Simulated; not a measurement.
Crystal: SiO2.

```
Si O
1.0
     4.91656    0.00000    0.00000
    -2.45828    4.25786    0.00000
     0.00000    0.00000    5.43163
Si O
3 6
Direct
  0.46880 0.00000 0.66667
  0.53120 0.53120 0.00000
  0.00000 0.46880 0.33333
  0.73144 0.14454 0.45218
  0.85546 0.58690 0.11885
  0.41310 0.26856 0.78551
  0.26856 0.41310 0.21449
  0.58690 0.85546 0.88115
  0.14454 0.73144 0.54782
```

The cell comes from a database or a generator and needn't be the stable form of this composition.

| Property | Result |
| --- | --- |
| Program | unnamed code |
| Task | relaxation of cell and atoms |
| Functional | RPBE |
| Dispersion | D4 |
| Potentials or basis | built-in PAW |
| Cutoff | 420 eV (not typed: the program's choice for these potentials) |
| k mesh | 6 × 6 × 5 |
| Occupations | fermi-dirac, width 0.05 eV |
| Spin | no spin polarisation |

At the start: volume 12.63 Å³/atom.

Where does the relaxation end?

It ends after 10 steps and the volume is 12.25 Å³/atom (-3.0 %); space group P3_221 (No. 154, to 0.05 Å).

Step by step:
```tsv
step	energy change (eV)	largest force (eV/Å)	volume (Å³)
1	0.0000	0.4019	113.71
2	-0.0244	0.2809	114.60
3	-0.0415	0.0864	115.63
4	-0.0630	0.0843	113.70
5	-0.0830	0.1703	108.97
6	-0.0853	0.0042	110.48
7	-0.0763	0.0042	110.48
8	-0.0773	0.0037	110.22
9	-0.0771	0.0025	110.26
10	-0.0761	0.0026	110.26
```

Final structure:
```cif
data_structure
_symmetry_space_group_name_H-M 'P 1'
_symmetry_Int_Tables_number 1
_cell_length_a 4.8640
_cell_length_b 4.8640
_cell_length_c 5.3815
_cell_angle_alpha 90.000
_cell_angle_beta 90.000
_cell_angle_gamma 120.000
_cell_volume 110.26
loop_
_atom_site_label
_atom_site_type_symbol
_atom_site_fract_x
_atom_site_fract_y
_atom_site_fract_z
_atom_site_occupancy
Si1 Si 0.46024 0.00000 0.66667 1
Si2 Si 0.53976 0.53976 0.00000 1
Si3 Si 0.00000 0.46024 0.33333 1
O1 O 0.71643 0.12376 0.43901 1
O2 O 0.87624 0.59267 0.10568 1
O3 O 0.40733 0.28357 0.77234 1
O4 O 0.28357 0.40733 0.22766 1
O5 O 0.59267 0.87624 0.89432 1
O6 O 0.12376 0.71643 0.56099 1
```

Caveat: the plane-wave basis is chosen anew once the cell has moved, so the energies of steps on either side of that aren't comparable; the pressure holds a Pulay correction of +0.6 GPa for the finite cutoff; the PAW data sets come from PBE, with cores solved anew for the run's functional, which leaves a small shift of forces and pressure.

Timing: the RPBE+D4 cell relaxation behind this (9 atoms in its input) took 59 s on 4 threads of Intel Xeon at 2.5 GHz (Skylake/Cascade Lake), with a peak memory of 0.46 GiB. The command was `dft run input.yaml --threads 4 --pin off --max-ram 11264MiB --backend cpu --events-out ev --progress --plain --runs-dir out`. The host was shared with other jobs. The program was a development build.
